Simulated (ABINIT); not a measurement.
Here is an ABINIT 10.8.3 (patched build) calculation.

The input run.abi:

```
# Pseudopotentials
pp_dirpath "./"
pseudos "As_ONCV_PBE-1.2.upf, Al_ONCV_PBE-1.2.upf"

# Structure
acell 3*1.0 Angstrom
rprim
     0.0000000000     2.8304000000     2.8304000000
     2.8304000000     0.0000000000     2.8304000000
     2.8304000000     2.8304000000     0.0000000000
ntypat 2
znucl 33 13
natom 2
typat 1 2
xred
     0.7500000000     0.7500000000     0.7500000000
     0.0000000000     0.0000000000     0.0000000000

# Plane-wave basis
ecut 30.0

# k points
kptopt 1
ngkpt 6 6 6
nshiftk 1
shiftk 0.0 0.0 0.0

# Exchange and correlation
ixc -428
fockdownsampling 2 2 2
hyb_mixing_sr 0.25

# Bands and occupations
nband 12
occopt 3
tsmear 0.00183747

# SCF cycle
nstep 60
toldfe 1.0e-7

# Output
iomode 3
prtwf 0
prteig 0
prtebands 0
enunit 2
prtvol 2
prtden 1
prtvha 1
prtvclmb 1
prtpot 1
prtelf 1
```

Potentials or basis: SG15 NC PBE v1.2.

The run is started by

```bash
$ mpirun --bind-to none -np 4 abinit run.abi > log 2>&1
```

Question: Predict the band gap on the k mesh.

Answer: 2.16 eV, indirect (least direct gap 2.93 eV).

Caveat: exact exchange is summed on a coarse mesh, which widens gaps by tenths of an eV; Libxc's HSE differs a little from that of other programs. A k mesh can miss the band edges.

A run of the HSE06 single point behind this (2 atoms in its input) took 8.8 min of wall time on 4 MPI ranks of Arm Neoverse V1. The host was shared with other jobs, which can slow a run.
